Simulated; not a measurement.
# Ge: single points about a listed cell

How do energy, forces, pressure and gap of Ge change under random distortions, further strains and shifts, distortions that keep the symmetry, other functionals? Each case is one self-consistent run.

Program: an electronic-structure code. Level of theory: DFT PBEsol, scalar-relativistic, plane waves, PAW. These are calculated values, not measurements.

1 further run of the same task is left out (it didn't finish).

### 1 The system as given

The structure is hexagonal, space group P6_3/mmc (No. 194). Conventional cell: a = 3.998 Å, b = 3.998 Å, c = 6.599 Å, α = 90.00°, β = 90.00°, γ = 120.00°. Ge (site symmetry 3m) has 4 Ge at 2.45 to 2.47 Å as nearest neighbours.

Coordinates:

```
CELL_PARAMETERS angstrom
3.99759 0.00000 0.00000
-1.99879 3.46201 0.00000
0.00000 0.00000 6.59938
ATOMIC_POSITIONS crystal
Ge 0.66667 0.33333 0.06290
Ge 0.33333 0.66667 0.56290
Ge 0.66667 0.33333 0.43710
Ge 0.33333 0.66667 0.93710
```

The structure comes from the Materials Project (structure only).

### 2 Functional and cell changed: r2SCAN

Against the listed cell: strain xx, yy, zz, yz, xz, xy = -5.6, -5.6, +3.4, +0.0, +0.0, +0.0 %; atoms moved by 0.10 Å root mean square, at most 0.10 Å.

input.yaml reads:

```yaml
crystal:
  lattice:
    - [3.7737210359, 0.0, 0.0]
    - [-1.886860518, 3.2681382839, 0.0]
    - [0.0, 0.0, 6.8237568003]
  atoms:
    - { symbol: Ge, position: [0.66666667, 0.33333333, 0.0780541933] }
    - { symbol: Ge, position: [0.33333333, 0.66666667, 0.5780541933] }
    - { symbol: Ge, position: [0.66666667, 0.33333333, 0.4219458067] }
    - { symbol: Ge, position: [0.33333333, 0.66666667, 0.9219458067] }
basis:
  ecutwfc: 500
kpoints:
  mp_grid: { grid: [12, 12, 6] }
hamiltonian:
  xc: r2scan
scf:
  occupations: { method: gaussian, width: 0.1 }
output:
  forces: true
  stress: true
  eigenvalues: true
```

Started as:

```bash
dft run input.yaml --threads 1 --pin off --max-ram 1331MiB --backend cpu --events-out ev --progress --plain --runs-dir out
```

What it wrote (excerpt; [...] marks lines left out):

```text
Warning: RAYON_NUM_THREADS=1 ignored (pool sized by the plan → 1); use --threads N
[...]
Pseudopotentials: kind: paw
Pseudopotential: Ge, paw, valence charge 14, recommended cutoff 500 eV (meta_gga), Ge.paw
Functional definition: r2SCAN
[...]
Crystal: 4 atoms, lattice volume = 84.158 Å³
Basis set: ecut = 500 eV, 2101 PW (Γ), exchange–correlation on 120×120×200 points (64 copies of the dense FFT grid, shifted against one another)
Bands: 34, of which v1, the nominal top of the filled ones, is band 28 counted from 1 (27 counted from 0)
Symmetry: 24 space group operations
Space group: P63/mmc (ITA 194), of the structure as read, at distance tolerance 4.4e-5 Å
k-points: 76 of 864
[...]
SCF iter   1: F=—  HF=-17210.948025 eV  |F-HF|=—  |Δ(HF+E_count)|=         —  Δρ=7.37e-3  dr2=2.44e-2  dr2_τ=1.14e-2  ethr=1.77e-3  ⟨swp⟩=5.7  Hψ=9878  notcnv=0  defer=1
[...]
SCF iter   6: F=-17210.970951 eV  HF=-17210.970951 eV  |F-HF|=2.00e-9  |Δ(HF+E_count)|=   4.99e-8  Δρ=2.74e-6  dr2=7.04e-9  dr2_τ=1.43e-10  ethr=1.79e-10  ⟨swp⟩=9.0  Hψ=11705  notcnv=0
[...]
SCF converged after 6 iterations
Free energy (F): -17210.970951 eV
[...]
E sigma→0 (E₀):  -17210.969705 eV
Entropy (-TS):   -0.002492 eV (-0.623 meV/atom)
Fermi energy:    9.719636 eV
[...]
--- Forces (eV/Å), atoms counted from 1 ---
  atom   1  Ge    -0.00000000     0.00000000    -1.68816629
  atom   2  Ge    -0.00000000    -0.00000000    -1.68816629
  atom   3  Ge     0.00000000     0.00000000     1.68816629
  atom   4  Ge     0.00000000    -0.00000000     1.68816629
[...]
--- Stress (GPa, compression-positive) ---
        8.683178       0.000000       0.000000
        0.000000       8.683178       0.000000
        0.000000       0.000000       1.556208
  P = ⅓ Tr σ = 6.3075 GPa (63.075 kbar)
--- Band table (eV; the first three rows and the last of 76) ---
[...]
```

Wall time 8.7 s (1 thread of an x86-64 CPU, shared host); peak memory 0.71 GiB.

### 3 A change within the space group

The change: strain xx, yy, zz, yz, xz, xy = +0.9, +0.9, +6.9, +0.0, +0.0, +0.0 %; atoms moved by 0.06 Å root mean square, at most 0.06 Å.

input.yaml reads:

```yaml
crystal:
  lattice:
    - [4.0351231742, 0.0, 0.0]
    - [-2.0175615871, 3.4945191763, 0.0]
    - [0.0, 0.0, 7.057308786]
  atoms:
    - { symbol: Ge, position: [0.66666667, 0.33333333, 0.071993016] }
    - { symbol: Ge, position: [0.33333333, 0.66666667, 0.571993016] }
    - { symbol: Ge, position: [0.66666667, 0.33333333, 0.428006984] }
    - { symbol: Ge, position: [0.33333333, 0.66666667, 0.928006984] }
basis:
  ecutwfc: 420
kpoints:
  mp_grid: { grid: [12, 12, 6] }
hamiltonian:
  xc: pbesol
scf:
  occupations: { method: gaussian, width: 0.1 }
output:
  forces: true
  stress: true
  eigenvalues: true
```

Started as:

```bash
dft run input.yaml --threads 1 --pin off --max-ram 1331MiB --backend cpu --events-out ev --progress --plain --runs-dir out
```

What it wrote (excerpt; [...] marks lines left out):

```text
Warning: RAYON_NUM_THREADS=1 ignored (pool sized by the plan → 1); use --threads N
[...]
Pseudopotentials: kind: paw
Pseudopotential: Ge, paw, valence charge 14, recommended cutoff 420 eV (normal), Ge.paw
Functional definition: PBEsol
[...]
Crystal: 4 atoms, lattice volume = 99.514 Å³
Basis set: ecut = 420 eV, 1955 PW (Γ), exchange–correlation on 54×54×96 points (8 copies of the dense FFT grid, shifted against one another)
Bands: 34, of which v1, the nominal top of the filled ones, is band 28 counted from 1 (27 counted from 0)
Symmetry: 24 space group operations
Space group: P63/mmc (ITA 194), of the structure as read, at distance tolerance 4.6e-5 Å
k-points: 76 of 864
[...]
SCF iter   1: F=—  HF=-17013.640850 eV  |F-HF|=—  |Δ(HF+E_count)|=         —  Δρ=2.60e-3  dr2=9.54e-3  ethr=1.77e-3  ⟨swp⟩=5.7  Hψ=9817  notcnv=0
[...]
SCF iter   6: F=-17013.636787 eV  HF=-17013.636787 eV  |F-HF|=1.90e-8  |Δ(HF+E_count)|=   1.32e-6  Δρ=9.23e-6  dr2=7.59e-8  ethr=1.79e-10  ⟨swp⟩=6.0  Hψ=10878  notcnv=0
[...]
SCF converged after 6 iterations
Free energy (F): -17013.636787 eV
[...]
E sigma→0 (E₀):  -17013.635843 eV
Entropy (-TS):   -0.001887 eV (-0.472 meV/atom)
Fermi energy:    7.357085 eV
[...]
--- Forces (eV/Å), atoms counted from 1 ---
  atom   1  Ge     0.00000000     0.00000000    -0.80815522
  atom   2  Ge    -0.00000000    -0.00000000    -0.80815522
  atom   3  Ge     0.00000000     0.00000000     0.80815522
  atom   4  Ge    -0.00000000    -0.00000000     0.80815522
[...]
--- Stress (GPa, compression-positive) ---
       -3.579179       0.000000       0.000000
       -0.000000      -3.579179       0.000000
        0.000000       0.000000      -7.542434
  P = ⅓ Tr σ = -4.9003 GPa (-49.003 kbar)
--- Band table (eV; the first three rows and the last of 76) ---
[...]
```

Wall time 4.2 s (1 thread of an x86-64 CPU, shared host); peak memory 0.5 GiB.

### 4 A distortion that keeps the symmetry

The change: strain xx, yy, zz, yz, xz, xy = +3.0, +3.0, -3.0, +0.0, +0.0, +0.0 %; atoms moved by 0.06 Å root mean square, at most 0.06 Å.

input.yaml reads:

```yaml
crystal:
  lattice:
    - [4.1161542392, 0.0, 0.0]
    - [-2.0580771197, 3.5646941371, 0.0]
    - [0.0, 0.0, 6.399152823]
  atoms:
    - { symbol: Ge, position: [0.66666667, 0.33333333, 0.053809484] }
    - { symbol: Ge, position: [0.33333333, 0.66666667, 0.553809484] }
    - { symbol: Ge, position: [0.66666667, 0.33333333, 0.446190516] }
    - { symbol: Ge, position: [0.33333333, 0.66666667, 0.946190516] }
basis:
  ecutwfc: 420
kpoints:
  mp_grid: { grid: [12, 12, 6] }
hamiltonian:
  xc: pbesol
scf:
  occupations: { method: gaussian, width: 0.1 }
output:
  forces: true
  stress: true
  eigenvalues: true
```

Started as:

```bash
dft run input.yaml --threads 1 --pin off --max-ram 1331MiB --backend cpu --events-out ev --progress --plain --runs-dir out
```

What it wrote (excerpt; [...] marks lines left out):

```text
Warning: RAYON_NUM_THREADS=1 ignored (pool sized by the plan → 1); use --threads N
[...]
Pseudopotentials: kind: paw
Pseudopotential: Ge, paw, valence charge 14, recommended cutoff 420 eV (normal), Ge.paw
Functional definition: PBEsol
[...]
Crystal: 4 atoms, lattice volume = 93.894 Å³
Basis set: ecut = 420 eV, 1797 PW (Γ), exchange–correlation on 60×60×90 points (8 copies of the dense FFT grid, shifted against one another)
Bands: 34, of which v1, the nominal top of the filled ones, is band 28 counted from 1 (27 counted from 0)
Symmetry: 24 space group operations
Space group: P63/mmc (ITA 194), of the structure as read, at distance tolerance 4.5e-5 Å
k-points: 76 of 864
[...]
SCF iter   1: F=—  HF=-17013.788673 eV  |F-HF|=—  |Δ(HF+E_count)|=         —  Δρ=2.14e-3  dr2=4.86e-3  ethr=1.77e-3  ⟨swp⟩=5.7  Hψ=9735  notcnv=0
[...]
SCF iter   8: F=-17013.785318 eV  HF=-17013.785318 eV  |F-HF|=1.69e-8  |Δ(HF+E_count)|=   2.23e-7  Δρ=4.71e-6  dr2=1.31e-8  ethr=1.79e-10  ⟨swp⟩=7.1  Hψ=11001  notcnv=0
[...]
SCF converged after 8 iterations
Free energy (F): -17013.785318 eV
[...]
E sigma→0 (E₀):  -17013.784395 eV
Entropy (-TS):   -0.001846 eV (-0.462 meV/atom)
Fermi energy:    7.860161 eV
[...]
--- Forces (eV/Å), atoms counted from 1 ---
  atom   1  Ge    -0.00000000    -0.00000000     0.57404771
  atom   2  Ge     0.00000000     0.00000000     0.57404771
  atom   3  Ge    -0.00000000    -0.00000000    -0.57404771
  atom   4  Ge     0.00000000     0.00000000    -0.57404771
[...]
--- Stress (GPa, compression-positive) ---
       -3.062763       0.000000       0.000000
        0.000000      -3.062763       0.000000
        0.000000       0.000000       1.147085
  P = ⅓ Tr σ = -1.6595 GPa (-16.595 kbar)
--- Band table (eV; the first three rows and the last of 76) ---
[...]
```

Run time: 4.5 s. Hardware: 1 thread of an x86-64 CPU, shared host; peak memory 0.5 GiB.

### 5 A distortion that keeps the symmetry

The change: strain xx, yy, zz, yz, xz, xy = +4.3, +4.3, +2.8, +0.0, +0.0, +0.0 %; atoms moved by 0.03 Å root mean square, at most 0.03 Å.

input.yaml reads:

```yaml
crystal:
  lattice:
    - [4.1696419378, 0.0, 0.0]
    - [-2.0848209689, 3.6110158429, 0.0]
    - [0.0, 0.0, 6.7844245077]
  atoms:
    - { symbol: Ge, position: [0.66666667, 0.33333333, 0.067447133] }
    - { symbol: Ge, position: [0.33333333, 0.66666667, 0.567447133] }
    - { symbol: Ge, position: [0.66666667, 0.33333333, 0.432552867] }
    - { symbol: Ge, position: [0.33333333, 0.66666667, 0.932552867] }
basis:
  ecutwfc: 420
kpoints:
  mp_grid: { grid: [12, 12, 6] }
hamiltonian:
  xc: pbesol
scf:
  occupations: { method: gaussian, width: 0.1 }
output:
  forces: true
  stress: true
  eigenvalues: true
```

Started as:

```bash
dft run input.yaml --threads 1 --pin off --max-ram 1331MiB --backend cpu --events-out ev --progress --plain --runs-dir out
```

What it wrote (excerpt; [...] marks lines left out):

```text
Warning: RAYON_NUM_THREADS=1 ignored (pool sized by the plan → 1); use --threads N
[...]
Pseudopotentials: kind: paw
Pseudopotential: Ge, paw, valence charge 14, recommended cutoff 420 eV (normal), Ge.paw
Functional definition: PBEsol
[...]
Crystal: 4 atoms, lattice volume = 102.151 Å³
Basis set: ecut = 420 eV, 1985 PW (Γ), exchange–correlation on 60×60×96 points (8 copies of the dense FFT grid, shifted against one another)
Bands: 34, of which v1, the nominal top of the filled ones, is band 28 counted from 1 (27 counted from 0)
Symmetry: 24 space group operations
Space group: P63/mmc (ITA 194), of the structure as read, at distance tolerance 4.7e-5 Å
k-points: 76 of 864
[...]
SCF iter   1: F=—  HF=-17013.649582 eV  |F-HF|=—  |Δ(HF+E_count)|=         —  Δρ=2.70e-3  dr2=9.50e-3  ethr=1.77e-3  ⟨swp⟩=5.7  Hψ=9767  notcnv=0
[...]
SCF iter   8: F=-17013.645854 eV  HF=-17013.645854 eV  |F-HF|=2.29e-9  |Δ(HF+E_count)|=   2.12e-7  Δρ=3.08e-6  dr2=8.84e-9  ethr=1.79e-10  ⟨swp⟩=7.3  Hψ=9178  notcnv=0
[...]
SCF converged after 8 iterations
Free energy (F): -17013.645854 eV
[...]
E sigma→0 (E₀):  -17013.644963 eV
Entropy (-TS):   -0.001782 eV (-0.446 meV/atom)
Fermi energy:    7.039942 eV
[...]
--- Forces (eV/Å), atoms counted from 1 ---
  atom   1  Ge     0.00000000     0.00000000    -0.71608344
  atom   2  Ge    -0.00000000    -0.00000000    -0.71608344
  atom   3  Ge     0.00000000     0.00000000     0.71608344
  atom   4  Ge    -0.00000000    -0.00000000     0.71608344
[...]
--- Stress (GPa, compression-positive) ---
       -6.936226      -0.000000       0.000000
        0.000000      -6.936226       0.000000
        0.000000       0.000000      -3.260251
  P = ⅓ Tr σ = -5.7109 GPa (-57.109 kbar)
--- Band table (eV; the first three rows and the last of 76) ---
[...]
```

Run time: 4.7 s. Hardware: 1 thread of an x86-64 CPU, shared host; peak memory 0.51 GiB.

### 6 Variant: mixing.algorithm broyden, mixing.beta 0.7, mixing.ndim 2

Changes to input.yaml since step 5:

```diff
@@ -18,5 +18,6 @@
   occupations: { method: gaussian, width: 0.1 }
+  mixing: { algorithm: broyden, beta: 0.7, ndim: 2 }
 output:
   forces: true
+  eigenvalues: true
   stress: true
-  eigenvalues: true
```

Started as:

```bash
dft run input.yaml --threads 1 --pin off --max-ram 1331MiB --backend cpu --events-out ev --progress --plain --runs-dir out
```

What it wrote (excerpt; [...] marks lines left out):

```text
Warning: RAYON_NUM_THREADS=1 ignored (pool sized by the plan → 1); use --threads N
[...]
Pseudopotentials: kind: paw
Pseudopotential: Ge, paw, valence charge 14, recommended cutoff 420 eV (normal), Ge.paw
Functional definition: PBEsol
[...]
Crystal: 4 atoms, lattice volume = 102.151 Å³
Basis set: ecut = 420 eV, 1985 PW (Γ), exchange–correlation on 60×60×96 points (8 copies of the dense FFT grid, shifted against one another)
Bands: 34, of which v1, the nominal top of the filled ones, is band 28 counted from 1 (27 counted from 0)
Symmetry: 24 space group operations
Space group: P63/mmc (ITA 194), of the structure as read, at distance tolerance 4.7e-5 Å
k-points: 76 of 864
[...]
SCF iter   1: F=—  HF=-17013.649590 eV  |F-HF|=—  |Δ(HF+E_count)|=         —  Δρ=2.70e-3  dr2=9.50e-3  ethr=1.77e-3  ⟨swp⟩=5.7  Hψ=9767  notcnv=0
[...]
SCF iter   9: F=-17013.645854 eV  HF=-17013.645854 eV  |F-HF|=5.00e-8  |Δ(HF+E_count)|=   2.22e-7  Δρ=7.58e-6  dr2=5.71e-8  ethr=1.79e-10  ⟨swp⟩=6.2  Hψ=10999  notcnv=0
[...]
SCF converged after 9 iterations
Stability not checked: this state was not tested for a lower state beside it, because the mixer in use, unlike msr1, does not test its closes by its own steps (another_mixer; see scf.mixing.algorithm and scf.lower_state_search)
Free energy (F): -17013.645854 eV
[...]
E sigma→0 (E₀):  -17013.644963 eV
Entropy (-TS):   -0.001783 eV (-0.446 meV/atom)
Fermi energy:    7.039877 eV
[...]
--- Forces (eV/Å), atoms counted from 1 ---
  atom   1  Ge     0.00000000     0.00000000    -0.71607459
  atom   2  Ge     0.00000000    -0.00000000    -0.71607459
  atom   3  Ge     0.00000000     0.00000000     0.71607459
  atom   4  Ge    -0.00000000    -0.00000000     0.71607459
[...]
--- Stress (GPa, compression-positive) ---
       -6.936087       0.000000       0.000000
        0.000000      -6.936087       0.000000
        0.000000       0.000000      -3.260025
  P = ⅓ Tr σ = -5.7107 GPa (-57.107 kbar)
--- Band table (eV; the first three rows and the last of 76) ---
[...]
```

Run time: 5.5 s. Hardware: 1 thread of an x86-64 CPU, shared host; peak memory 0.51 GiB.

| run | ending | energy change | pressure (GPa) | gap (eV) | force (eV/Å) | cycles | time |
| --- | --- | --- | --- | --- | --- | --- | --- |
| step 5 | converged | 0 | -5.7 | 0.00 | 0.72 | 8 | 4.7 s |
| variant | converged | 0.0 meV/atom | -5.7 | 0.00 | 0.72 | 9 | 5.5 s |

With the changed mixing the energy agrees within 0.5 meV/atom. Cost: 9 SCF cycles against 8.

### 7 A random distortion, cell strained

What differs from the listed cell: strain xx, yy, zz, yz, xz, xy = -3.6, -3.2, -2.6, -0.1, +0.4, +0.0 %; atoms moved by 0.10 Å root mean square, at most 0.15 Å.

input.yaml reads:

```yaml
crystal:
  lattice:
    - [3.8549120044, -0.000839493, 0.0155106331]
    - [-1.9281830245, 3.3519232528, -0.0127406122]
    - [0.0256055864, -0.0095031042, 6.4257483161]
  atoms:
    - { symbol: Ge, position: [0.66215319, 0.3533939255, 0.062525457] }
    - { symbol: Ge, position: [0.334052014, 0.6725967495, 0.5520138602] }
    - { symbol: Ge, position: [0.6798980914, 0.3423656528, 0.434833385] }
    - { symbol: Ge, position: [0.3238981488, 0.6316465607, 0.9506272978] }
basis:
  ecutwfc: 420
kpoints:
  mp_grid: { grid: [12, 12, 6] }
hamiltonian:
  xc: pbesol
scf:
  occupations: { method: gaussian, width: 0.1 }
output:
  forces: true
  stress: true
  eigenvalues: true
```

Started as:

```bash
dft run input.yaml --threads 1 --pin off --max-ram 1331MiB --backend cpu --events-out ev --progress --plain --runs-dir out
```

What it wrote (excerpt; [...] marks lines left out):

```text
Warning: RAYON_NUM_THREADS=1 ignored (pool sized by the plan → 1); use --threads N
[...]
Pseudopotentials: kind: paw
Pseudopotential: Ge, paw, valence charge 14, recommended cutoff 420 eV (normal), Ge.paw
Functional definition: PBEsol
[...]
Crystal: 4 atoms, lattice volume = 83.018 Å³
Basis set: ecut = 420 eV, 1651 PW (Γ), exchange–correlation on 54×54×90 points (8 copies of the dense FFT grid, shifted against one another)
Bands: 34, of which v1, the nominal top of the filled ones, is band 28 counted from 1 (27 counted from 0)
Symmetry: 1 space group operations
Space group: P1 (ITA 1), of the structure as read, at distance tolerance 4.4e-5 Å
k-points: 436 of 864 (time reversal used)
[...]
SCF iter   1: F=—  HF=-17013.280807 eV  |F-HF|=—  |Δ(HF+E_count)|=         —  Δρ=2.13e-3  dr2=3.19e-3  ethr=1.77e-3  ⟨swp⟩=5.6  Hψ=55435  notcnv=0  defer=1
[...]
SCF iter   8: F=-17013.278063 eV  HF=-17013.278063 eV  |F-HF|=3.61e-8  |Δ(HF+E_count)|=   2.19e-8  Δρ=6.07e-6  dr2=9.68e-8  ethr=1.79e-10  ⟨swp⟩=5.7  Hψ=61279  notcnv=0
[...]
SCF converged after 8 iterations
Free energy (F): -17013.278063 eV
[...]
E sigma→0 (E₀):  -17013.277303 eV
Entropy (-TS):   -0.001521 eV (-0.380 meV/atom)
Fermi energy:    9.809074 eV
[...]
--- Forces (eV/Å), atoms counted from 1 ---
  atom   1  Ge     1.78356400    -2.32228213     0.74504629
  atom   2  Ge     0.59118450     0.14356301     1.45310768
  atom   3  Ge    -0.58718380    -0.21113124    -0.18307055
  atom   4  Ge    -1.78756562     2.38985297    -2.01507970
[...]
--- Stress (GPa, compression-positive) ---
       17.104281      -1.479175       2.259662
       -1.479175       7.104671      -1.867253
        2.259662      -1.867253       4.790416
  P = ⅓ Tr σ = 9.6665 GPa (96.665 kbar)
--- Band table (eV; the first three rows and the last of 436) ---
[...]
```

Wall time 41 s (1 thread of an x86-64 CPU, shared host); peak memory 1.1 GiB.

### 8 Summary of results

```
step                                  case  energy (meV/atom)  pressure (GPa)  largest force (eV/Å)  gap on the mesh (eV)
   2   functional and cell changed: r2SCAN                n/a             6.3                  1.69                  0.00
   3       a change within the space group               +0.0            -4.9                  0.81                  0.00
   4  a distortion that keeps the symmetry              -37.1            -1.7                  0.57                  0.00
   5  a distortion that keeps the symmetry               -2.3            -5.7                  0.72                  0.00
   7    a random distortion, cell strained              +89.6             9.7                  3.60                  0.00
```

Energies are counted from step 3, with the smearing taken to zero. Other atoms or functionals have another zero of energy (n/a). A gap of 0.00 means none on the mesh at this level.

Among the distorted cells of the listed formula and level the largest force, 3.60 eV/Å, acts on Ge4 in step 7. The pressure is 9.7 GPa in the smallest cell and -5.7 GPa in the largest; between them shape and moved atoms count too. The distorted cells of the listed formula and level show no gap on the mesh.
